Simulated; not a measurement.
Runs of the program on Ti2AlC. Symmetry: P6_3/mmc, No. 194, hexagonal system. Conventional cell: a = 3.057 Å, b = 3.057 Å, c = 13.686 Å, α = 90.00°, β = 90.00°, γ = 120.00°. Ti (site symmetry 3m) has 3 C at 2.11 Å as nearest neighbours. Al (site symmetry -6m2) is surrounded by 6 Ti at 2.88 Å and 6 Al at 3.06 Å. Around C (site symmetry -3m) lie 6 Ti at 2.11 Å. The cell comes from a database or a generator and needn't be the stable form of this composition.

```tsv
level	cutoff (eV)	gap on the mesh (eV)	pressure (GPa)	relaxed volume (Å³/atom)
LDA	420	none	0.0	(b)
PBEsol	420	none	0.0	13.62
r2SCAN	500	none	0.0	(a)
RPBE	420	none	0.0	14.27
BLYP	420	none	0.0	14.45
```

Alike in all rows: task relaxation of cell and atoms; potentials or basis built-in PAW; no spin polarisation; cell relaxed; k mesh 10 × 10 × 2; smearing fermi-dirac 0.05 eV.

Q: Fill in the values left out.

A: (a) 13.85; (b) 13.29.

Caveats: the plane-wave basis is chosen anew once the cell has moved, so the energies of steps on either side of that aren't comparable; the PAW data sets come from PBE, with cores solved anew for the run's functional, which leaves a small shift of forces and pressure.

A gap of «none» marks a metal or a gap under the smearing width.

Runs at the PBE level aren't shown here.

Wall times with 8 atoms in the input: RPBE cell relaxation, 11 s; PBEsol cell relaxation, 12 s; r2SCAN cell relaxation, 14 s; BLYP cell relaxation, 14 s; LDA cell relaxation, 15 s. They ran on 4 threads of Arm Neoverse V2. Each time covers all that its run computed. The hosts were shared with other jobs. The program was a development build.
